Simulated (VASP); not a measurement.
# Sb: equation of state with PBE+D2

Sb:

```xyz
1
Lattice="3.1600 0.0000 0.0000 0.0000 3.1600 0.0000 0.0000 0.0000 3.1600" Properties=species:S:1:pos:R:3 pbc="T T T"
Sb    0.0000    0.0000    0.0000
```

This isn't the form of Sb at room conditions, which is rhombohedral.

| Item | Value |
| --- | --- |
| Program | VASP 6.6.1 |
| Task | equation of state |
| Functional | PBE |
| Dispersion | D2 |
| Potentials or basis | VASP PAW PBE potentials, release 64 (Sb) |
| Cutoff | 600 eV |
| k mesh | 8 × 8 × 8 |
| Occupations | fermi-dirac, width 0.01 eV |
| Spin | no spin polarisation |

```json
{"Equilibrium volume": "28.52 Å³/atom (rough: see the caveat)", "Bulk modulus": "66 GPa (rough)"}
```

Energy against volume, from the lowest point:
```
volume (Å³/atom)  energy (meV/atom)
          29.661               0.00
          30.292              11.34
          30.923              26.55
          31.554              45.10
          32.186              66.56
          32.817              90.50
          33.448             116.59
```

It took 95 s on 1 thread of AMD EPYC 7R43 64-Core Processor (Zen 3), with other jobs on the host, peak memory 0.11 GiB.

Caveat: the minimum lies near or beyond the end of the volumes run. Spin-orbit coupling is left out, which matters for the levels of Sb.
